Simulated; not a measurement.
# Piezoelectric tensor of AlGaN2 at 7 GPa (stress–strain coefficients)

Computed with DFT LDA, scalar-relativistic, plane waves, PAW. Plane waves to 420 eV; Γ-centred k mesh 12×12×6; fixed occupations. No spin polarisation.

The cell, relaxed at 7 GPa:
```
Al Ga N
1.0
     3.08703    0.00000    0.00000
    -1.54352    2.67345    0.00000
     0.00000    0.00000    4.99795
Al Ga N
1 1 2
Direct
  0.00000 0.00000 0.99968
  0.66667 0.33333 0.49710
  0.66667 0.33333 0.11270
  0.00000 0.00000 0.62693
```

Other phases may be more stable at this pressure.

(1) Give the relaxed-ion proper piezoelectric stress tensor e_iJ (C/m², Voigt columns xx yy zz yz xz xy).

(2) With the elastic constants (GPa, Voigt order)
```
410.6 170.6 131.1   2.8   0.0   0.0
170.6 410.6 131.1  -2.8   0.0   0.0
131.2 131.2 432.0   0.0   0.0   0.0
  2.9  -2.9   0.0 101.5   0.0   0.0
  0.0   0.0   0.0   0.0 101.5   2.9
  0.0   0.0   0.0   0.0   2.8 120.0
```
find the strain coefficients d = e·C⁻¹ (pC/N).

Answers

(1)
```
x    0.00  0.00  0.00  0.00  0.44 -0.03
y   -0.03  0.03  0.00  0.44  0.00  0.00
z    0.66  0.66 -1.38  0.00  0.00  0.00
```
Signs follow the orientation of the cell as given.

(2)
```
x    0.00  0.00  0.00  0.00  4.35 -0.40
y   -0.20  0.20  0.00  4.35  0.00  0.00
z    2.14  2.14 -4.49  0.00  0.00  0.00
```

Whether AlGaN2 exists in this form wasn't checked.

Cost: 1 run of about 4.5 core-minutes, on Intel Xeon 6975P-C (Granite Rapids) (shared hosts).